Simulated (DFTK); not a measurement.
# BeSe (F-43m) in DFTK: reference runs

Aim: a first look at BeSe with PBEsol, on the cell as given, then over a range of volumes.

Program: DFTK 0.8.2. These are calculated values, not measurements. Logs are shortened: lines on timing, memory, paths and dates and some standing lists are left out, and cuts for length are marked.

### Step 1. The structure

The structure is cubic, space group F-43m (No. 216). Conventional cell: a = 5.070 Å, b = 5.070 Å, c = 5.070 Å, α = 90.00°, β = 90.00°, γ = 90.00°. Se (site symmetry -43m) has 4 Be at 2.20 Å as nearest neighbours. Be (site symmetry -43m) has 4 Se at 2.20 Å as nearest neighbours.

### Step 2. Single point, PBEsol

The input, run.jl:

```julia
using DFTK
using PseudoPotentialData
using Unitful, UnitfulAtomic
using LinearAlgebra, Printf
include("save.jl")
disable_threading()

# lattice vectors are the columns
lattice = austrip(1u"Å") * [           0.0          2.535          2.535;
                    2.535            0.0          2.535;
                    2.535          2.535            0.0]
symbols   = [:Se, :Be]
positions = [[0.75, 0.75, 0.75],
             [0.0, 0.0, 0.0]]
pseudopotentials = PseudoFamily("dojo.nc.sr.pbesol.v0_4_1.standard.upf")
elements = Dict(s => ElementPsp(s, pseudopotentials) for s in unique(symbols))
atoms    = [elements[s] for s in symbols]

build_model(lattice, positions; symmetries=true) =
    model_DFT(lattice, atoms, positions;
              functionals=PBEsol(),
              temperature=austrip(0.05u"eV"),
              smearing=Smearing.FermiDirac(),
              symmetries)
Ecut  = 44.0  # hartree
kgrid = [9, 9, 9]
tol   = 1e-6
to_GPa = ustrip(uconvert(u"GPa", 1u"hartree/bohr^3"))

model = build_model(lattice, positions)
basis = PlaneWaveBasis(model; Ecut, kgrid)
display(basis)
scfres = self_consistent_field(basis;
                               tol,
                               nbandsalg=AdaptiveBands(model; n_bands_converge=15))
display(scfres.energies)
@printf "Fermi level: %.6f eV\n" ustrip(auconvert(u"eV", something(scfres.εF, NaN)))
forces = compute_forces_cart(scfres)
println("Forces (eV/Å)")
for (s, f) in zip(symbols, forces)
    @printf "%-3s %12.6f %12.6f %12.6f\n" s ustrip.(auconvert.(u"eV/Å", f))...
end
stress = compute_stresses_cart(scfres)
println("Stress (GPa)")
display(round.(stress * to_GPa; digits=4))
println("Levels at the first k-point (eV): ", round.(ustrip.(auconvert.(u"eV", scfres.eigenvalues[1][1:scfres.n_bands_converge])); digits=4))
save_scf!(scfres; forces, stress)
```

Potentials or basis: dojo.nc.sr.pbesol.v0_4_1.standard.upf (PBEsol).

The run is started by

```sh
> julia --threads=1 run.jl  # save.jl only writes the numbers to a file and isn't shown; printed stress counts tension as positive; times include loading and compiling
```

Log:

```text
PlaneWaveBasis discretization:

    Ecut                 : 44.0 Ha
    fft_size             : (45, 45, 45), 91125 total points
    kgrid                : MonkhorstPack([9, 9, 9])
    num.   red. kpoints  : 729
    num. irred. kpoints  : 55

    Discretized Model(gga_x_pbe_sol+gga_c_pbe_sol, 3D):
        lattice (in Bohr)    : [0         , 4.79046   , 4.79046   ]
                               [4.79046   , 0         , 4.79046   ]
                               [4.79046   , 4.79046   , 0         ]
        unit cell volume     : 219.87 Bohr³

        atoms                : BeSe
        pseudopot. family    : PseudoFamily("dojo.nc.sr.pbesol.v0_4_1.standard.upf")

        num. electrons       : 20
        spin polarization    : none
        temperature          : 0.0018375 Ha
        smearing             : DFTK.Smearing.FermiDirac()

        terms                : Kinetic()
                               AtomicLocal()
                               AtomicNonlocal()
                               Ewald(nothing)
                               PspCorrection()
                               Hartree()
                               Xc(gga_x_pbe_sol, gga_c_pbe_sol)
                               Entropy()
n     Energy            log10(ΔE)   log10(Δρ)   Diag   Δtime
---   ---------------   ---------   ---------   ----   ------
  1   -135.0494043504                   -1.03    4.5    17.0s
  2   -135.0510911021       -2.77       -1.64    1.0    7.43s
  3   -135.0512387878       -3.83       -2.51    2.4    9.56s
  4   -135.0512489398       -4.99       -2.95    2.6    9.62s
  5   -135.0512490700       -6.89       -3.33    1.7    8.73s
  6   -135.0512491022       -7.49       -4.22    1.8    7.58s
  7   -135.0512491043       -8.68       -5.14    3.0    10.5s
  8   -135.0512491043      -10.36       -5.63    2.7    10.2s
  9   -135.0512491043      -11.88       -6.70    1.9    8.66s
Energy breakdown (in Ha):
    Kinetic             87.0178838
    AtomicLocal         -103.7481958
    AtomicNonlocal      -62.6364367
    Ewald               -70.4385118
    PspCorrection       3.0055900
    Hartree             38.1324861
    Xc                  -26.3840648
    Entropy             -0.0000000

    total               -135.051249104299
Fermi level: 5.196591 eV
Forces (eV/Å)
Se      0.000000     0.000000     0.000000
Be     -0.000000     0.000000    -0.000000
Stress (GPa)
3×3 StaticArraysCore.SMatrix{3, 3, Float64, 9} with indices SOneTo(3)×SOneTo(3):
 -3.0175  -0.0     -0.0
  0.0     -3.0175   0.0
  0.0     -0.0     -3.0175
Levels at the first k-point (eV): [-94.7349, -42.9078, -42.9078, -42.9078, -42.8995, -42.8995, -10.1617, 3.957, 3.957, 3.957, 8.5032, 8.952, 8.952, 8.952, 16.133]
```

It took 3.2 min on 1 thread of Intel Xeon Platinum 8375C at 2.90GHz (Ice Lake), shared host; peak memory 1.8 GiB.

What came out:

```
Free energy            : -3674.9317 eV
Pressure               : 3.0 GPa
Band gap on the k mesh : 2.48 eV, indirect (least direct gap 4.55 eV)
```

Levels at points of the mesh, in eV from the valence-band top:
```csv
k point,band 6,band 7,band 8,band 9,band 10,band 11,band 12,band 13,band 14,band 15
"(0.00, 0.00, 0.00)",-46.86,-14.12,0.00,0.00,0.00,4.55,5.00,5.00,5.00,12.18
```

Caveat: an odd mesh through Γ misses points on the zone boundary, where band edges often lie.

### Step 3. Equation of state, PBEsol

The input, run.jl:

```julia
using DFTK
using PseudoPotentialData
using Unitful, UnitfulAtomic
using LinearAlgebra, Printf
include("save.jl")
disable_threading()

# lattice vectors are the columns
lattice = austrip(1u"Å") * [           0.0          2.535          2.535;
                    2.535            0.0          2.535;
                    2.535          2.535            0.0]
symbols   = [:Se, :Be]
positions = [[0.75, 0.75, 0.75],
             [0.0, 0.0, 0.0]]
pseudopotentials = PseudoFamily("dojo.nc.sr.pbesol.v0_4_1.standard.upf")
elements = Dict(s => ElementPsp(s, pseudopotentials) for s in unique(symbols))
atoms    = [elements[s] for s in symbols]

build_model(lattice, positions; symmetries=true) =
    model_DFT(lattice, atoms, positions;
              functionals=PBEsol(),
              temperature=austrip(0.05u"eV"),
              smearing=Smearing.FermiDirac(),
              symmetries)
Ecut  = 44.0  # hartree
kgrid = [9, 9, 9]
tol   = 1e-6
to_GPa = ustrip(uconvert(u"GPa", 1u"hartree/bohr^3"))

results["points"] = []
for scale in [0.94, 0.96, 0.98, 1.0, 1.02, 1.04, 1.06]
    println("\n=== scale = ", scale)
    model = build_model(cbrt(scale) * lattice, positions)
    basis = PlaneWaveBasis(model; Ecut, kgrid)
    t0 = time()
    scfres = self_consistent_field(basis;
                                   tol,
                                   nbandsalg=AdaptiveBands(model; n_bands_converge=15))
    seconds = time() - t0
    @printf "SCF: %d iterations, %.1f s\n" scfres.n_iter seconds
    forces = compute_forces_cart(scfres)
    stress = compute_stresses_cart(scfres)
    @printf "V = %.5f Å^3  F = %.8f Ha  max force = %.5f eV/Å  p = %.4f GPa\n" ustrip(auconvert(u"Å^3", model.unit_cell_volume)) scfres.energies.total ustrip(auconvert(u"eV/Å", maximum(norm, forces))) (-tr(stress) / 3 * to_GPa)
    push!(results["points"], save_scf!(scfres; forces, stress, d=Dict{String,Any}("seconds" => seconds, "n_matvec" => get(scfres, :n_matvec, 0))))
end

# third-order Birch-Murnaghan fit in x = V^(-2/3)
V = [0.94, 0.96, 0.98, 1.0, 1.02, 1.04, 1.06] * abs(det(lattice))
E = [p["total"] for p in results["points"]]
x = V .^ (-2 / 3)
c = [x .^ 0 x x .^ 2 x .^ 3] \ E
Δ = c[3]^2 - 3c[2] * c[4]
if Δ > 0
    x0 = (-c[3] + sqrt(Δ)) / 3c[4]
    B0 = 4 / 9 * x0^(7 / 2) * (2c[3] + 6c[4] * x0)
    @printf "V0 = %.4f Å^3  B0 = %.2f GPa\n" ustrip(auconvert(u"Å^3", x0^(-3 / 2))) B0 * to_GPa
end
```

Potentials or basis: dojo.nc.sr.pbesol.v0_4_1.standard.upf (PBEsol).

The run is started by

```sh
> julia --threads=1 run.jl  # save.jl only writes the numbers to a file and isn't shown; printed stress counts tension as positive; times include loading and compiling
```

Log:

```text
=== scale = 0.94
n     Energy            log10(ΔE)   log10(Δρ)   Diag   Δtime
---   ---------------   ---------   ---------   ----   ------
  1   -135.0461010007                   -1.00    4.5    16.9s
  2   -135.0483636499       -2.65       -1.64    1.0    8.86s
  3   -135.0485238867       -3.80       -2.53    2.5    9.07s
  4   -135.0485364233       -4.90       -2.82    2.8    10.0s
  5   -135.0485366147       -6.72       -3.28    1.1    7.39s
  6   -135.0485366631       -7.32       -4.20    1.9    9.07s
  7   -135.0485366657       -8.59       -5.03    3.1    10.5s
  8   -135.0485366657      -10.51       -5.68    2.5    8.81s
  9   -135.0485366657      -11.71       -6.56    2.5    10.6s
SCF: 9 iterations, 92.2 s
V = 30.62610 Å^3  F = -135.04853667 Ha  max force = 0.00000 eV/Å  p = 9.3521 GPa

=== scale = 0.96
n     Energy            log10(ΔE)   log10(Δρ)   Diag   Δtime
---   ---------------   ---------   ---------   ----   ------
  1   -135.0475412527                   -1.01    4.5    16.4s
[... 42 further cycles ...]
  8   -135.0516434214      -10.42       -5.93    2.1    9.22s
  9   -135.0516434214      -11.61       -6.11    3.6    13.4s
SCF: 9 iterations, 98.8 s
V = 33.88420 Å^3  F = -135.05164342 Ha  max force = 0.00000 eV/Å  p = -0.3046 GPa

=== scale = 1.06
n     Energy            log10(ΔE)   log10(Δρ)   Diag   Δtime
---   ---------------   ---------   ---------   ----   ------
  1   -135.0500704607                   -1.05    4.4    16.1s
  2   -135.0513436631       -2.90       -1.65    1.0    7.03s
  3   -135.0514820533       -3.86       -2.48    2.2    8.64s
  4   -135.0514905940       -5.07       -3.26    2.5    9.57s
  5   -135.0514907119       -6.93       -3.79    2.9    10.7s
  6   -135.0514907183       -8.19       -4.28    2.1    8.44s
  7   -135.0514907190       -9.14       -4.87    2.1    10.1s
  8   -135.0514907190      -10.53       -6.22    2.1    8.25s
SCF: 8 iterations, 79.7 s
V = 34.53582 Å^3  F = -135.05149072 Ha  max force = 0.00000 eV/Å  p = -1.7457 GPa
V0 = 33.7601 Å^3  B0 = 79.64 GPa
```

It took 22 min on 1 thread of Intel Xeon at 2.70GHz, shared host; peak memory 2 GiB.

Results:

| Item | Value |
| --- | --- |
| Equilibrium volume | 16.88 Å³/atom |
| Bulk modulus | 80 GPa |
| Pressure derivative of the bulk modulus | 3.9 |

Energy against volume, from the lowest point:
| volume (Å³/atom) | energy (meV/atom) |
| --- | --- |
| 15.313 | 42.27 |
| 15.639 | 25.61 |
| 15.965 | 13.45 |
| 16.290 | 5.36 |
| 16.616 | 0.99 |
| 16.942 | 0.00 |
| 17.268 | 2.08 |

Zero-point motion and thermal expansion aren't in these numbers.

### Step 4. Single point, PBEsol, 15.31 Å³/atom (volume scaled by 0.94)

run.jl is that of step 3.

The run is started by

```sh
> julia --threads=1 run.jl  # one pass of the loop, scale = 0.94; save.jl only writes the numbers to a file and isn't shown; printed stress counts tension as positive; times include loading and compiling
```

Wall time 92 s (1 thread of Intel Xeon at 2.70GHz, shared host).

Results (log left out):

| Quantity | Value |
| --- | --- |
| Free energy | -3674.8579 eV |
| Pressure | 9.4 GPa |
| Band gap on the k mesh | 2.33 eV, indirect (least direct gap 4.97 eV) |

Caveat: an odd mesh through Γ misses points on the zone boundary, where band edges often lie.

### Step 5. Single point, PBEsol, 15.64 Å³/atom (volume scaled by 0.96)

run.jl is that of step 4.

The run is started by

```sh
> julia --threads=1 run.jl  # one pass of the loop, scale = 0.96; save.jl only writes the numbers to a file and isn't shown; printed stress counts tension as positive; times include loading and compiling
```

Run time: 93 s. Hardware: 1 thread of Intel Xeon at 2.70GHz, shared host.

The run converged. Its results:

```
Free energy            : -3674.8912 eV
Pressure               : 7.0 GPa
Band gap on the k mesh : 2.38 eV, indirect (least direct gap 4.86 eV)
```

Caveat: an odd mesh through Γ misses points on the zone boundary, where band edges often lie.

### Step 6. Single point, PBEsol, 15.96 Å³/atom (volume scaled by 0.98)

run.jl is that of step 5.

Potentials or basis: dojo.nc.sr.pbesol.v0_4_1.standard.upf (PBEsol).

The run is started by

```sh
> julia --threads=1 run.jl  # one pass of the loop, scale = 0.98; save.jl only writes the numbers to a file and isn't shown; printed stress counts tension as positive; times include loading and compiling
```

Wall time 93 s (1 thread of Intel Xeon at 2.70GHz, shared host).

It converged, with:

| Item | Value |
| --- | --- |
| Free energy | -3674.9155 eV |
| Pressure | 4.9 GPa |
| Band gap on the k mesh | 2.43 eV, indirect (least direct gap 4.70 eV) |

Caveat: an odd mesh through Γ misses points on the zone boundary, where band edges often lie.

### Step 7. Single point, PBEsol, 16.29 Å³/atom

run.jl is that of step 6.

The run is started by

```sh
> julia --threads=1 run.jl  # one pass of the loop, scale = 1.0; save.jl only writes the numbers to a file and isn't shown; printed stress counts tension as positive; times include loading and compiling
```

Run time: 94 s. Hardware: 1 thread of Intel Xeon at 2.70GHz, shared host.

The run converged. Its results:

```
Free energy            : -3674.9317 eV
Pressure               : 3.0 GPa
Band gap on the k mesh : 2.48 eV, indirect (least direct gap 4.55 eV)
```

Caveat: an odd mesh through Γ misses points on the zone boundary, where band edges often lie.

### Step 8. Single point, PBEsol, 16.62 Å³/atom (volume scaled by 1.02)

run.jl is that of step 7.

The run is started by

```sh
> julia --threads=1 run.jl  # one pass of the loop, scale = 1.02; save.jl only writes the numbers to a file and isn't shown; printed stress counts tension as positive; times include loading and compiling
```

It took 91 s on 1 thread of Intel Xeon at 2.70GHz, shared host.

The run converged. Its results:

```yaml
Free_energy: -3674.9404 eV
Pressure: 1.3 GPa
Band_gap_on_the_k_mesh: 2.52 eV, indirect (least direct gap 4.40 eV)
```

Caveat: an odd mesh through Γ misses points on the zone boundary, where band edges often lie.

### Step 9. Single point, PBEsol, 16.94 Å³/atom (volume scaled by 1.04)

run.jl is that of step 8.

Potentials or basis: dojo.nc.sr.pbesol.v0_4_1.standard.upf (PBEsol).

The run is started by

```sh
> julia --threads=1 run.jl  # one pass of the loop, scale = 1.04; save.jl only writes the numbers to a file and isn't shown; printed stress counts tension as positive; times include loading and compiling
```

Wall time 99 s (1 thread of Intel Xeon at 2.70GHz, shared host).

Results (log left out):

```
Free energy            : -3674.9424 eV
Pressure               : -0.3 GPa
Band gap on the k mesh : 2.56 eV, indirect (least direct gap 4.26 eV)
```

Caveat: an odd mesh through Γ misses points on the zone boundary, where band edges often lie.

### Step 10. Single point, PBEsol, 17.27 Å³/atom (volume scaled by 1.06)

run.jl is that of step 9.

The run is started by

```sh
> julia --threads=1 run.jl  # one pass of the loop, scale = 1.06; save.jl only writes the numbers to a file and isn't shown; printed stress counts tension as positive; times include loading and compiling
```

Run time: 80 s. Hardware: 1 thread of Intel Xeon at 2.70GHz, shared host.

The run converged. Its results:

| Quantity | Value |
| --- | --- |
| Free energy | -3674.9383 eV |
| Pressure | -1.7 GPa |
| Band gap on the k mesh | 2.60 eV, indirect (least direct gap 4.12 eV) |

Caveat: an odd mesh through Γ misses points on the zone boundary, where band edges often lie.
